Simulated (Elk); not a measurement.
# Nb (Fm-3m) in Elk: further runs, part 2 of 2

Elk 11.2.3 (patched build). The steps go on from the part before.

**3. Band structure, TB-mBJ, spin-orbit coupling, no magnetisation**

Input file elk.in:

```
tasks
  0
  21
  33
  43
  53

xctype
  100 208 12

rgkmax
  8.0

gmaxvr
  14.0

lmaxapw
  9

lmaxo
  8

nrmtscf
  1.5

nempty
  12

epsengy
  1e-05

maxscl
  80

stype
  3

swidth
  0.001837466

spinorb
  .true.

cmagz
  .true.

mixtype
  1

beta0
  0.15

metagga
  .true.

plot1d
  10 80
  0.0 0.0 0.0
  0.5 0.0 0.5
  0.5 0.25 0.75
  0.375 0.375 0.75
  0.0 0.0 0.0
  0.5 0.5 0.5
  0.625 0.25 0.625
  0.5 0.25 0.75
  0.5 0.5 0.5
  0.375 0.375 0.75

plot3d
  0 0 0
  1 0 0
  0 1 0
  0 0 1
  15 15 15

tshift
  .false.

sppath
  './'

avec
  0.00000000000 3.99677075358 3.99677075358
  3.99677075358 0.00000000000 3.99677075358
  3.99677075358 3.99677075358 0.00000000000

atoms
  1
  'Nb.in'
  1
  0.0000000000 0.0000000000 0.0000000000   0.000 0.000 0.000

ngridk
  11 11 11
```

Input file Nb.in:

```
 'Nb'                                       : spsymb
 'niobium'                                  : spname
  -41.0000                                  : spzn
   169357.9704                              : spmass
  0.312348E-06    2.6000    48.5558    600    : rminsp, rmt, rmaxsp, nrmt
  15                                        : nstsp
   1   0   1   2.00000  T                   : nsp, lsp, ksp, occsp, spcore
   2   0   1   2.00000  T
   2   1   1   2.00000  T
   2   1   2   4.00000  T
   3   0   1   2.00000  T
   3   1   1   2.00000  T
   3   1   2   4.00000  T
   3   2   2   4.00000  T
   3   2   3   6.00000  T
   4   0   1   2.00000  F
   4   1   1   2.00000  F
   4   1   2   4.00000  F
   4   2   2   3.00000  F
   4   2   3   1.00000  F
   5   0   1   1.00000  F
   1                                        : apword
    0.1500   0  F                           : apwe0, apwdm, apwve
   0                                        : nlx
   6                                        : nlorb
   0   2                                    : lorbl, lorbord
    0.1500   0  F                           : lorbe0, lorbdm, lorbve
    0.1500   1  F
   1   2                                    : lorbl, lorbord
    0.1500   0  F                           : lorbe0, lorbdm, lorbve
    0.1500   1  F
   2   2                                    : lorbl, lorbord
    0.1500   0  F                           : lorbe0, lorbdm, lorbve
    0.1500   1  F
   0   2                                    : lorbl, lorbord
    0.1500   0  F                           : lorbe0, lorbdm, lorbve
   -2.1446   0  T
   1   2                                    : lorbl, lorbord
    0.1500   0  F                           : lorbe0, lorbdm, lorbve
   -1.2440   0  T
   2   2                                    : lorbl, lorbord
    0.1500   0  F                           : lorbe0, lorbdm, lorbve
   -0.1141   0  T
```

Potentials or basis: APW+lo.

Command:

```console
OMP_NUM_THREADS=2 elk
```

INFO.OUT:

```text
┌─────────────────────────┐
│ Elk code version 11.2.3 │
└─────────────────────────┘

All units are atomic (Hartree, Bohr, etc.)

┌─────────────────────────────────────────────────┐
│ Ground-state run starting from atomic densities │
└─────────────────────────────────────────────────┘

Lattice vectors :
   0.000000000       3.996770754       3.996770754
   3.996770754       0.000000000       3.996770754
   3.996770754       3.996770754       0.000000000

Reciprocal lattice vectors :
 -0.7860327367      0.7860327367      0.7860327367
  0.7860327367     -0.7860327367      0.7860327367
  0.7860327367      0.7860327367     -0.7860327367

Unit cell volume      :    127.6902425
Brillouin zone volume :    1.942593330

Muffin-tin inner radius fraction :   0.1000000000E-01

Nuclei treated as point charges

Species : 1 (Nb)
 parameters loaded from : Nb.in
 name : niobium
 nuclear charge    :   -41.00000000
 electronic charge :    41.00000000
 atomic mass :    169357.9704
 muffin-tin radius :    2.600000000
 number of radial points in muffin-tin :   1797
 inner part over the whole radius :   0.9972119356E-02
 number on inner part of muffin-tin    :   1187
 approximate nuclear radius :   0.8268951942E-04
 number of mesh points to nuclear radius :    426
 atomic positions (lattice), magnetic fields (Cartesian) :
  1 :   0.00000000  0.00000000  0.00000000    0.00000000  0.00000000  0.00000000

Total number of atoms per unit cell :    1
Total muffin-tin volume :    73.62217664
 ratio of muffin-tin to unit cell volume :   0.5765685394

Spin treatment :
 spin-polarised
 spin-orbit coupling
 global magnetic field (Cartesian) :    0.000000000       0.000000000       0.000000000
 collinear magnetisation in z-direction

Number of Bravais lattice symmetries :   48
Number of crystal symmetries         :   48
Crystal has inversion symmetry
Real symmetric eigensolver will be used

k-point grid :     11    11    11
k-point offset :    0.000000000       0.000000000       0.000000000
[... 73 lines left out ...]
 external B-field            :      0.0000000000000
 exchange                    :      0.0000000000000
 correlation                 :      0.0000000000000
 electron entropic           :    -0.95551469895855E-03
[... 23 lines left out ...]
Moments :
 interstitial                :   0.2302926450E-27
 muffin-tins
  species : 1 (Nb)
   atom 1                    :  -0.4388803739E-22
 total in muffin-tins        :  -0.4388803739E-22
 total moment                :  -0.4388780710E-22

Tran-Blaha '09 constant c :    1.439398678

┌─────────────────┐
│ Loop number : 2 │
└─────────────────┘

Energies :
 Fermi                       :    -0.23995242574316E-01
 sum of occupied eigenvalues :     -2338.3841944949
 electron kinetic            :      3980.2297080058
 core electron kinetic       :      3893.8007896309
 Coulomb                     :     -7726.7117294996
 Coulomb potential           :     -6096.4912471556
 nuclear-nuclear             :     -482.08626549881
 electron-nuclear            :     -8405.6437401445
 Madelung                    :     -4678.4661059218
 xc potential                :     -222.12265534482
 xc effective B-field        :    -0.32615151268773E-09
 external B-field            :      0.0000000000000
 exchange                    :      0.0000000000000
 correlation                 :      0.0000000000000
 electron entropic           :    -0.80113331055419E-03
[... 23 lines left out ...]
Moments :
 interstitial                :  -0.1473002263E-24
 muffin-tins
  species : 1 (Nb)
   atom 1                    :  -0.3936196612E-22
 total in muffin-tins        :  -0.3936196612E-22
 total moment                :  -0.3950926634E-22

Tran-Blaha '09 constant c :    1.202343269

RMS change in Kohn-Sham potential (target) :    214.9785892     (   1000000.000    )
Absolute change in total energy (target)   :    17.98088815     (  0.1000000000E-05)

[... 15 loops left out; their totals and residuals stand in TOTENERGY.OUT and RMSDVS.OUT ...]

┌──────────────────┐
│ Loop number : 18 │
└──────────────────┘

Energies :
 Fermi                       :     0.38619876222307
 sum of occupied eigenvalues :     -2270.8066975710
 electron kinetic            :      3955.6853845006
 core electron kinetic       :      3875.1453111976
 Coulomb                     :     -7657.0123719226
 Coulomb potential           :     -6065.0931805534
 nuclear-nuclear             :     -482.08626549881
 electron-nuclear            :     -8297.7447200108
 Madelung                    :     -4624.4657816459
 xc potential                :     -161.39890151808
 xc effective B-field        :    -0.11977945991059E-09
 external B-field            :      0.0000000000000
 exchange                    :      0.0000000000000
 correlation                 :      0.0000000000000
 electron entropic           :    -0.45725681419592E-03
[... 23 lines left out ...]
Moments :
 interstitial                :   0.9055224257E-24
 muffin-tins
  species : 1 (Nb)
   atom 1                    :  -0.2644392214E-22
 total in muffin-tins        :  -0.2644392214E-22
 total moment                :  -0.2553839971E-22

Tran-Blaha '09 constant c :    1.095528968

RMS change in Kohn-Sham potential (target) :   0.4059212481E-02 (   1000000.000    )
Absolute change in total energy (target)   :   0.7901121535E-06 (  0.1000000000E-05)

Convergence targets achieved

┌──────────────────┐
│ Loop number : 19 │
└──────────────────┘

Energies :
 Fermi                       :     0.38619876299922
 sum of occupied eigenvalues :     -2270.8066968708
 electron kinetic            :      3955.6853844990
 core electron kinetic       :      3875.1453115692
 Coulomb                     :     -7657.0123714065
 Coulomb potential           :     -6065.0931807804
 nuclear-nuclear             :     -482.08626549881
 electron-nuclear            :     -8297.7447187251
 Madelung                    :     -4624.4657810163
 xc potential                :     -161.39890058935
 xc effective B-field        :    -0.11977945447233E-09
 external B-field            :      0.0000000000000
 exchange                    :      0.0000000000000
 correlation                 :      0.0000000000000
 electron entropic           :    -0.45725679168809E-03
[... 23 lines left out ...]
Moments :
 interstitial                :   0.2317161645E-23
 muffin-tins
  species : 1 (Nb)
   atom 1                    :  -0.3747957574E-22
 total in muffin-tins        :  -0.3747957574E-22
 total moment                :  -0.3516241409E-22

Tran-Blaha '09 constant c :    1.095528962

┌──────────────────────────────┐
│ Self-consistent loop stopped │
└──────────────────────────────┘

Wrote STATE.OUT
```

BANDLINES.OUT:

```text
0.000000000      -3.721040591
   0.000000000       3.077987873

  0.7860327367      -3.721040591
  0.7860327367       3.077987873

   1.179049105      -3.721040591
   1.179049105       3.077987873

   1.456953644      -3.721040591
   1.456953644       3.077987873

   2.290667262      -3.721040591
   2.290667262       3.077987873

   2.971391580      -3.721040591
   2.971391580       3.077987873

   3.452736362      -3.721040591
   3.452736362       3.077987873

   3.730640901      -3.721040591
   3.730640901       3.077987873

   4.286449979      -3.721040591
   4.286449979       3.077987873

   4.767794761      -3.721040591
   4.767794761       3.077987873
```

Run time: 3.7 min. Hardware: 2 threads of Arm Neoverse V2, shared host; peak memory 0.27 GiB.

What came out:

* Band gap along the path: none (metal or under the smearing width)
* Density of states at the Fermi level: 1.50 states/eV per cell

Levels at the corners of the path, in eV from the Fermi level:
| point | band 9 | band 10 | band 11 | band 12 | band 13 | band 14 | band 15 | band 16 |
| --- | --- | --- | --- | --- | --- | --- | --- | --- |
| Γ | -5.88 | -5.88 | -0.04 | -0.04 | -0.04 | -0.04 | 0.06 | 0.06 |
| X | -3.93 | -3.93 | -3.33 | -3.33 | 3.88 | 3.88 | 4.38 | 4.38 |
| W | -2.56 | -2.56 | -1.15 | -1.15 | -1.11 | -1.11 | 1.87 | 1.87 |
| K | -3.02 | -3.02 | -2.19 | -2.19 | 0.57 | 0.57 | 2.66 | 2.66 |
| Γ | -5.88 | -5.88 | -0.04 | -0.04 | -0.04 | -0.04 | 0.06 | 0.06 |
| L | -3.72 | -3.72 | -0.19 | -0.19 | -0.07 | -0.07 | 1.61 | 1.61 |
| U | -3.02 | -3.02 | -2.19 | -2.19 | 0.57 | 0.57 | 2.66 | 2.66 |
| W | -2.56 | -2.56 | -1.15 | -1.15 | -1.11 | -1.11 | 1.87 | 1.87 |
| L | -3.72 | -3.72 | -0.19 | -0.19 | -0.07 | -0.07 | 1.61 | 1.61 |
| K | -3.02 | -3.02 | -2.19 | -2.19 | 0.57 | 0.57 | 2.66 | 2.66 |

Caveat: this is a model potential without an energy functional, so only levels have meaning; spin-orbit coupling enters by a second variation, which tends to give splittings of heavy p shells too low and no reliable volumes.
